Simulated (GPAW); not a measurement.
# SnTe (Fm-3m) in GPAW: a series of runs

Aim: see how the results for SnTe move with the level of theory and the settings. Levels: PBEsol+D3, PBEsol+D3(BJ), PBEsol+D3(BJ)+ATM, PBEsol+D4. Tasks: relaxation of cell and atoms.

Program: GPAW 26.7.0. These are calculated values, not measurements. Logs are shortened: lines on timing, memory, paths and dates and some standing lists are left out, and cuts for length are marked. The log counts tension as positive stress, the text compression.

## (1) The crystal as given

The structure is cubic, space group Fm-3m (No. 225). The conventional cell has a = 6.302 Å, b = 6.302 Å, c = 6.302 Å, α = 90.00°, β = 90.00°, γ = 90.00°. Around Te (site symmetry m-3m) lie 6 Sn at 3.15 Å. Sn (site symmetry m-3m) is surrounded by 6 Te at 3.15 Å.

## (2) Relaxation of cell and atoms, PBEsol+D3

The input, run.py:

```python
from ase import Atoms
from ase.calculators.mixing import SumCalculator
from ase.filters import FrechetCellFilter
from ase.io import write
from ase.optimize import BFGS
from dftd3.ase import DFTD3
from gpaw import GPAW, PW, setup_paths

setup_paths.insert(0, '.')

atoms = Atoms(['Te', 'Sn'],
              cell=[[0.0, 3.15085, 3.15085],
                    [3.15085, 0.0, 3.15085],
                    [3.15085, 3.15085, 0.0]],
              scaled_positions=[[0.5, 0.5, 0.5],
                                [0.0, 0.0, 0.0]],
              pbc=True)

calc = GPAW(mode=PW(600),
            xc='PBEsol',
            kpts={'size': (7, 7, 7), 'gamma': True},
            occupations={'name': 'fermi-dirac', 'width': 0.05},
            nbands=19,
            convergence={'density': 1e-05, 'forces': 0.0001},
            maxiter=150,
            txt='gpaw.txt')
atoms.calc = SumCalculator([calc, DFTD3(method='pbesol', damping='d3zero')])
opt = BFGS(FrechetCellFilter(atoms), trajectory='relax.traj', logfile='-')
done = opt.run(fmax=0.02, steps=60)
calc.write('gs.gpw')
write('result.traj', atoms)
print('Converged:', done)
print('Cell:', atoms.cell.cellpar().round(4))
print('Volume:', round(atoms.get_volume(), 4))
print(atoms.get_scaled_positions().round(5))
```

Potentials or basis: PAW data sets generated in the run's folder for this functional, pw.

Command:

```bash
$ gpaw-setup -f PBEsol Sn Te
$ OMP_NUM_THREADS=1 python run.py
```

gpaw.txt:

```text
__  _  _
 | _ |_)|_||  |
 |__||  | ||/\| - 26.7.0

Input parameters:
  mode=PW(ecut=600.0),
  convergence={'density': 1e-05, 'forces': 0.0001},
  kpts=MonkhorstPack(size=(7, 7, 7), gamma=True),
  maxiter=150,
  nbands=19,
  occupations=Occupations(name='fermi-dirac', width=0.05),
  xc=XC(name='PBEsol')

Diagonalizing LCAO Hamiltonian
Converting LCAO to pw mode

                 Te

       Sn

Atoms  # Å, Bohr magnetons
|   | symbol |        x |        y |        z |    initial magnetic moments |
|---|--------|----------|----------|----------|-----------------------------|
| 0 |     Te | 3.150850 | 3.150850 | 3.150850 | ( 0.0000,  0.0000,  0.0000) |
| 1 |     Sn | 0.000000 | 0.000000 | 0.000000 | ( 0.0000,  0.0000,  0.0000) |

Unit cell  # Å
| periodic |        x |        y |        z |  lengths |    angles |
|----------|----------|----------|----------|----------|-----------|
|      yes | 0.000000 | 3.150850 | 3.150850 | 4.455975 | 60.000000 |
|      yes | 3.150850 | 0.000000 | 3.150850 | 4.455975 | 60.000000 |
|      yes | 3.150850 | 3.150850 | 0.000000 | 4.455975 | 60.000000 |

Number of symmetries: 48
Symmetry operations  # r_c * U_cc + t_c -> r_c
|    | kind |            matrix            |
|----|------|------------------------------|
|  0 |  σ   |  1, 0, 0,  1, 0,-1,  1,-1, 0 |
|  1 |  C2  |  1, 0, 0,  1,-1, 0,  1, 0,-1 |
|  2 |  E   |  1, 0, 0,  0, 1, 0,  0, 0, 1 |
|  3 |  σ   |  1, 0, 0,  0, 0, 1,  0, 1, 0 |
|  4 |  C4  |  1, 0,-1,  1, 0, 0,  1,-1, 0 |
|  5 |  S6  |  1, 0,-1,  1,-1, 0,  1, 0, 0 |
|  6 |  σ   |  1, 0,-1,  0, 1,-1,  0, 0,-1 |
|  7 |  C3  |  1, 0,-1,  0, 0,-1,  0, 1,-1 |
|  8 |  S6  |  1,-1, 0,  1, 0, 0,  1, 0,-1 |
|  9 |  C4  |  1,-1, 0,  1, 0,-1,  1, 0, 0 |
| 10 |  C3  |  1,-1, 0,  0,-1, 1,  0,-1, 0 |
| 11 |  σ   |  1,-1, 0,  0,-1, 0,  0,-1, 1 |
| 12 |  σ   |  0, 1, 0,  1, 0, 0,  0, 0, 1 |
| 13 |  C4  |  0, 1, 0,  0, 1,-1, -1, 1, 0 |
| 14 |  C3  |  0, 1, 0,  0, 0, 1,  1, 0, 0 |
| 15 |  S6  |  0, 1, 0, -1, 1, 0,  0, 1,-1 |
| 16 |  C2  |  0, 1,-1,  1, 0,-1,  0, 0,-1 |
| 17 |  σ   |  0, 1,-1,  0, 1, 0, -1, 1, 0 |
| 18 |  S4  |  0, 1,-1,  0, 0,-1,  1, 0,-1 |
| 19 |  C4  |  0, 1,-1, -1, 1, 0,  0, 1, 0 |
| 20 |  C3  |  0, 0, 1,  1, 0, 0,  0, 1, 0 |
| 21 |  σ   |  0, 0, 1,  0, 1, 0,  1, 0, 0 |
| 22 |  S6  |  0, 0, 1,  0,-1, 1, -1, 0, 1 |
| 23 |  C4  |  0, 0, 1, -1, 0, 1,  0,-1, 1 |
| 24 |  S4  |  0, 0,-1,  1, 0,-1,  0, 1,-1 |
| 25 |  C3  |  0, 0,-1,  0, 1,-1,  1, 0,-1 |
| 26 |  C2  |  0, 0,-1,  0,-1, 0, -1, 0, 0 |
| 27 |  S6  |  0, 0,-1, -1, 0, 0,  0,-1, 0 |
| 28 |  S4  |  0,-1, 1,  1,-1, 0,  0,-1, 0 |
| 29 |  C4  |  0,-1, 1,  0, 0, 1, -1, 0, 1 |
| 30 |  C2  |  0,-1, 1,  0,-1, 0,  1,-1, 0 |
| 31 |  σ   |  0,-1, 1, -1, 0, 1,  0, 0, 1 |
| 32 |  C3  |  0,-1, 0,  1,-1, 0,  0,-1, 1 |
| 33 |  S6  |  0,-1, 0,  0, 0,-1, -1, 0, 0 |
[... 179 lines left out ...]
Fermi level: 6.343
Eigenvalues  # (at kpt = [0.000, 0.000, 0.000])
| band index |      eig [eV] | occ [0-2] |
|------------|---------------|-----------|
|          0 |       -15.484 |     2.000 |
|        ... |               |           |
|          2 |       -15.475 |     2.000 |
|          3 |       -15.475 |     2.000 |
|          4 |       -15.475 |     2.000 |
|          5 |        -6.506 |     2.000 |
|          6 |         1.607 |     2.000 |
|          7 |         4.161 |     2.000 |
[... 9 lines left out ...]
|         17 |        13.227 |     0.000 |
|         18 |        13.227 |     0.000 |

Gap: 0.664 eV
Transition (v -> c):
  (s=0, k=19, n=9, [0.43, 0.43, 0.43]) -> (s=0, k=19, n=10, [0.43, 0.43, 0.43])
No difference between direct/indirect transitions

Stress tensor  # eV/Ang^3
|        x |         y |         z |
|----------|-----------|-----------|
| 0.004070 |  0.000000 |  0.000000 |
| 0.000000 |  0.004070 | -0.000000 |
| 0.000000 | -0.000000 |  0.004070 |

Forces  # eV/Ang
|       x |        y |        z |
|---------|----------|----------|
| 0.00000 | -0.00000 | -0.00000 |  # Te   0
| 0.00000 |  0.00000 |  0.00000 |  # Sn   1

Interpolating wave functions to new cell

                 Te

       Sn

Atoms  # Å, Bohr magnetons
|   | symbol |         x |         y |         z |    initial magnetic moments |
|---|--------|-----------|-----------|-----------|-----------------------------|
| 0 |     Te |  3.144133 |  3.144133 |  3.144133 | ( 0.0000,  0.0000,  0.0000) |
| 1 |     Sn | -0.000000 | -0.000000 | -0.000000 | ( 0.0000,  0.0000,  0.0000) |

Unit cell  # Å
| periodic |        x |        y |        z |  lengths |    angles |
|----------|----------|----------|----------|----------|-----------|
|      yes | 0.000000 | 3.144133 | 3.144133 | 4.446475 | 60.000000 |
|      yes | 3.144133 | 0.000000 | 3.144133 | 4.446475 | 60.000000 |
|      yes | 3.144133 | 3.144133 | 0.000000 | 4.446475 | 60.000000 |

Number of symmetries: 48
Symmetry operations  # r_c * U_cc + t_c -> r_c
|    | kind |            matrix            |
|----|------|------------------------------|
|  0 |  σ   |  1, 0, 0,  1, 0,-1,  1,-1, 0 |
|  1 |  C2  |  1, 0, 0,  1,-1, 0,  1, 0,-1 |
|  2 |  E   |  1, 0, 0,  0, 1, 0,  0, 0, 1 |
|  3 |  σ   |  1, 0, 0,  0, 0, 1,  0, 1, 0 |
|  4 |  C4  |  1, 0,-1,  1, 0, 0,  1,-1, 0 |
|  5 |  S6  |  1, 0,-1,  1,-1, 0,  1, 0, 0 |
|  6 |  σ   |  1, 0,-1,  0, 1,-1,  0, 0,-1 |
|  7 |  C3  |  1, 0,-1,  0, 0,-1,  0, 1,-1 |
|  8 |  S6  |  1,-1, 0,  1, 0, 0,  1, 0,-1 |
|  9 |  C4  |  1,-1, 0,  1, 0,-1,  1, 0, 0 |
| 10 |  C3  |  1,-1, 0,  0,-1, 1,  0,-1, 0 |
| 11 |  σ   |  1,-1, 0,  0,-1, 0,  0,-1, 1 |
| 12 |  σ   |  0, 1, 0,  1, 0, 0,  0, 0, 1 |
| 13 |  C4  |  0, 1, 0,  0, 1,-1, -1, 1, 0 |
| 14 |  C3  |  0, 1, 0,  0, 0, 1,  1, 0, 0 |
| 15 |  S6  |  0, 1, 0, -1, 1, 0,  0, 1,-1 |
| 16 |  C2  |  0, 1,-1,  1, 0,-1,  0, 0,-1 |
| 17 |  σ   |  0, 1,-1,  0, 1, 0, -1, 1, 0 |
| 18 |  S4  |  0, 1,-1,  0, 0,-1,  1, 0,-1 |
| 19 |  C4  |  0, 1,-1, -1, 1, 0,  0, 1, 0 |
| 20 |  C3  |  0, 0, 1,  1, 0, 0,  0, 1, 0 |
| 21 |  σ   |  0, 0, 1,  0, 1, 0,  1, 0, 0 |
| 22 |  S6  |  0, 0, 1,  0,-1, 1, -1, 0, 1 |
| 23 |  C4  |  0, 0, 1, -1, 0, 1,  0,-1, 1 |
| 24 |  S4  |  0, 0,-1,  1, 0,-1,  0, 1,-1 |
| 25 |  C3  |  0, 0,-1,  0, 1,-1,  1, 0,-1 |
| 26 |  C2  |  0, 0,-1,  0,-1, 0, -1, 0, 0 |
| 27 |  S6  |  0, 0,-1, -1, 0, 0,  0,-1, 0 |
| 28 |  S4  |  0,-1, 1,  1,-1, 0,  0,-1, 0 |
| 29 |  C4  |  0,-1, 1,  0, 0, 1, -1, 0, 1 |
| 30 |  C2  |  0,-1, 1,  0,-1, 0,  1,-1, 0 |
| 31 |  σ   |  0,-1, 1, -1, 0, 1,  0, 0, 1 |
| 32 |  C3  |  0,-1, 0,  1,-1, 0,  0,-1, 1 |
| 33 |  S6  |  0,-1, 0,  0, 0,-1, -1, 0, 0 |
[... 178 lines left out ...]
Fermi level: 6.423
Eigenvalues  # (at kpt = [0.000, 0.000, 0.000])
| band index |      eig [eV] | occ [0-2] |
|------------|---------------|-----------|
|          0 |       -15.410 |     2.000 |
|        ... |               |           |
|          2 |       -15.400 |     2.000 |
|          3 |       -15.400 |     2.000 |
|          4 |       -15.400 |     2.000 |
|          5 |        -6.476 |     2.000 |
|          6 |         1.710 |     2.000 |
|          7 |         4.221 |     2.000 |
[... 9 lines left out ...]
|         17 |        13.309 |     0.000 |
|         18 |        13.309 |     0.000 |

Gap: 0.667 eV
Transition (v -> c):
  (s=0, k=19, n=9, [0.43, 0.43, 0.43]) -> (s=0, k=19, n=10, [0.43, 0.43, 0.43])
No difference between direct/indirect transitions

Stress tensor  # eV/Ang^3
|         x |         y |         z |
|-----------|-----------|-----------|
|  0.002278 | -0.000000 | -0.000000 |
| -0.000000 |  0.002278 | -0.000000 |
| -0.000000 | -0.000000 |  0.002278 |

Forces  # eV/Ang
|       x |        y |       z |
|---------|----------|---------|
| 0.00000 | -0.00000 | 0.00000 |  # Te   0
| 0.00000 |  0.00000 | 0.00000 |  # Sn   1

Interpolating wave functions to new cell

                Te

       Sn

Atoms  # Å, Bohr magnetons
|   | symbol |        x |        y |        z |    initial magnetic moments |
|---|--------|----------|----------|----------|-----------------------------|
| 0 |     Te | 3.115443 | 3.115443 | 3.115443 | ( 0.0000,  0.0000,  0.0000) |
| 1 |     Sn | 0.000000 | 0.000000 | 0.000000 | ( 0.0000,  0.0000,  0.0000) |

Unit cell  # Å
| periodic |        x |         y |        z |  lengths |    angles |
|----------|----------|-----------|----------|----------|-----------|
|      yes | 0.000000 |  3.115443 | 3.115443 | 4.405901 | 60.000000 |
|      yes | 3.115443 | -0.000000 | 3.115443 | 4.405901 | 60.000000 |
|      yes | 3.115443 |  3.115443 | 0.000000 | 4.405901 | 60.000000 |

Number of symmetries: 48
Symmetry operations  # r_c * U_cc + t_c -> r_c
|    | kind |            matrix            |
|----|------|------------------------------|
|  0 |  σ   |  1, 0, 0,  1, 0,-1,  1,-1, 0 |
|  1 |  C2  |  1, 0, 0,  1,-1, 0,  1, 0,-1 |
|  2 |  E   |  1, 0, 0,  0, 1, 0,  0, 0, 1 |
|  3 |  σ   |  1, 0, 0,  0, 0, 1,  0, 1, 0 |
|  4 |  C4  |  1, 0,-1,  1, 0, 0,  1,-1, 0 |
|  5 |  S6  |  1, 0,-1,  1,-1, 0,  1, 0, 0 |
|  6 |  σ   |  1, 0,-1,  0, 1,-1,  0, 0,-1 |
|  7 |  C3  |  1, 0,-1,  0, 0,-1,  0, 1,-1 |
|  8 |  S6  |  1,-1, 0,  1, 0, 0,  1, 0,-1 |
|  9 |  C4  |  1,-1, 0,  1, 0,-1,  1, 0, 0 |
| 10 |  C3  |  1,-1, 0,  0,-1, 1,  0,-1, 0 |
| 11 |  σ   |  1,-1, 0,  0,-1, 0,  0,-1, 1 |
| 12 |  σ   |  0, 1, 0,  1, 0, 0,  0, 0, 1 |
| 13 |  C4  |  0, 1, 0,  0, 1,-1, -1, 1, 0 |
| 14 |  C3  |  0, 1, 0,  0, 0, 1,  1, 0, 0 |
| 15 |  S6  |  0, 1, 0, -1, 1, 0,  0, 1,-1 |
| 16 |  C2  |  0, 1,-1,  1, 0,-1,  0, 0,-1 |
| 17 |  σ   |  0, 1,-1,  0, 1, 0, -1, 1, 0 |
| 18 |  S4  |  0, 1,-1,  0, 0,-1,  1, 0,-1 |
| 19 |  C4  |  0, 1,-1, -1, 1, 0,  0, 1, 0 |
| 20 |  C3  |  0, 0, 1,  1, 0, 0,  0, 1, 0 |
| 21 |  σ   |  0, 0, 1,  0, 1, 0,  1, 0, 0 |
| 22 |  S6  |  0, 0, 1,  0,-1, 1, -1, 0, 1 |
| 23 |  C4  |  0, 0, 1, -1, 0, 1,  0,-1, 1 |
| 24 |  S4  |  0, 0,-1,  1, 0,-1,  0, 1,-1 |
| 25 |  C3  |  0, 0,-1,  0, 1,-1,  1, 0,-1 |
| 26 |  C2  |  0, 0,-1,  0,-1, 0, -1, 0, 0 |
| 27 |  S6  |  0, 0,-1, -1, 0, 0,  0,-1, 0 |
| 28 |  S4  |  0,-1, 1,  1,-1, 0,  0,-1, 0 |
| 29 |  C4  |  0,-1, 1,  0, 0, 1, -1, 0, 1 |
| 30 |  C2  |  0,-1, 1,  0,-1, 0,  1,-1, 0 |
| 31 |  σ   |  0,-1, 1, -1, 0, 1,  0, 0, 1 |
| 32 |  C3  |  0,-1, 0,  1,-1, 0,  0,-1, 1 |
| 33 |  S6  |  0,-1, 0,  0, 0,-1, -1, 0, 0 |
[... 179 lines left out ...]
Fermi level: 6.765
Eigenvalues  # (at kpt = [0.000, 0.000, 0.000])
| band index |      eig [eV] | occ [0-2] |
|------------|---------------|-----------|
|          0 |       -15.088 |     2.000 |
|        ... |               |           |
|          2 |       -15.078 |     2.000 |
|          3 |       -15.078 |     2.000 |
|          4 |       -15.078 |     2.000 |
|          5 |        -6.350 |     2.000 |
|          6 |         2.158 |     2.000 |
|          7 |         4.481 |     2.000 |
[... 9 lines left out ...]
|         17 |        13.667 |     0.000 |
|         18 |        13.667 |     0.000 |

Gap: 0.673 eV
Transition (v -> c):
  (s=0, k=19, n=9, [0.43, 0.43, 0.43]) -> (s=0, k=19, n=10, [0.43, 0.43, 0.43])
No difference between direct/indirect transitions

Stress tensor  # eV/Ang^3
|         x |         y |         z |
|-----------|-----------|-----------|
| -0.006050 | -0.000000 |  0.000000 |
| -0.000000 | -0.006050 |  0.000000 |
|  0.000000 |  0.000000 | -0.006050 |

Forces  # eV/Ang
|        x |        y |        z |
|----------|----------|----------|
| -0.00000 |  0.00000 |  0.00000 |  # Te   0
| -0.00000 | -0.00000 | -0.00000 |  # Sn   1

# Writing to gs.gpw (mode='')
```

Wall time 41 s (1 thread of Arm Neoverse V2, shared host); peak memory 0.19 GiB.

What came out:

```
Free energy                            : -9.0234 eV
Relaxed volume                         : 30.24 Å³/atom
Relaxed cell                           : a = 4.406 Å, b = 4.406 Å, c = 4.406 Å, α = 60.00°, β = 60.00°, γ = 60.00°
Space group after relaxing (to 0.05 Å) : Fm-3m (No. 225)
Energy gained by relaxing              : 4.9 meV/atom
Ionic steps                            : 3
Pressure after relaxing                : 0.1 GPa
Dispersion energy per atom             : -0.208 eV
```

Step by step:
```csv
step,energy change (eV),largest force (eV/Å),pressure (GPa),volume (Å³)
1,0.0000,0.0000,-1.53,62.56
2,-0.0034,0.0000,-1.25,62.16
3,-0.0098,0.0000,0.06,60.48
```

Final structure:
```
CELL_PARAMETERS angstrom
0.00000 3.11544 3.11544
3.11544 0.00000 3.11544
3.11544 3.11544 0.00000
ATOMIC_POSITIONS crystal
Te 0.50000 0.50000 0.50000
Sn 0.00000 0.00000 0.00000
```

Levels at points of the mesh, in eV from the Fermi level:
```csv
k point,band 6,band 7,band 8,band 9,band 10,band 11,band 12,band 13,band 14,band 15
"(0.00, 0.00, 0.00)",-13.12,-4.61,-2.28,-2.28,-2.28,3.35,3.35,3.35,4.64,4.64
```

Caveat: this odd mesh misses L, where the gap lies, so gap, dielectric constants and Born charges aren't listed; the real-space grid changes only in steps as the cell moves.

## (3) Relaxation of cell and atoms, PBEsol+D3(BJ)

run.py: that of step 2 with these lines changed.

```diff
@@ -26,3 +26,3 @@
             txt='gpaw.txt')
-atoms.calc = SumCalculator([calc, DFTD3(method='pbesol', damping='d3zero')])
+atoms.calc = SumCalculator([calc, DFTD3(method='pbesol', damping='d3bj')])
 opt = BFGS(FrechetCellFilter(atoms), trajectory='relax.traj', logfile='-')
```

Potentials or basis: PAW data sets generated in the run's folder for this functional, pw.

Command:

```bash
$ gpaw-setup -f PBEsol Sn Te
$ OMP_NUM_THREADS=1 python run.py
```

It took 51 s on 1 thread of Arm Neoverse V2, shared host; peak memory 0.21 GiB.

Results (log left out):

| Property | Result |
| --- | --- |
| Free energy | -9.4155 eV |
| Relaxed volume | 29.55 Å³/atom |
| Relaxed cell | a = 4.372 Å, b = 4.372 Å, c = 4.372 Å, α = 60.00°, β = 60.00°, γ = 60.00° |
| Space group after relaxing (to 0.05 Å) | Fm-3m (No. 225) |
| Energy gained by relaxing | 15.0 meV/atom |
| Ionic steps | 4 |
| Pressure after relaxing | 0.0 GPa |
| Dispersion energy per atom | -0.411 eV |

Step by step:
| step | energy change (eV) | largest force (eV/Å) | pressure (GPa) | volume (Å³) |
| --- | --- | --- | --- | --- |
| 1 | 0.0000 | 0.0000 | -2.64 | 62.56 |
| 2 | -0.0103 | 0.0000 | -2.19 | 61.88 |
| 3 | -0.0299 | 0.0000 | 0.20 | 58.86 |
| 4 | -0.0300 | 0.0000 | -0.01 | 59.09 |

Final structure:
```
CELL_PARAMETERS angstrom
0.00000 3.09147 3.09147
3.09147 0.00000 3.09147
3.09147 3.09147 0.00000
ATOMIC_POSITIONS crystal
Te 0.50000 0.50000 0.50000
Sn 0.00000 0.00000 0.00000
```

Levels at points of the mesh, in eV from the Fermi level:
```csv
k point,band 8,band 9,band 10,band 11,band 12,band 13
"(0.00, 0.00, 0.00)",-2.34,-2.34,-2.34,3.40,3.40,3.40
```

Caveat: this odd mesh misses L, where the gap lies, so gap, dielectric constants and Born charges aren't listed; the real-space grid changes only in steps as the cell moves. Spin-orbit coupling is left out, which matters for the levels of Te.

(Part 1 of 2 ends here.)
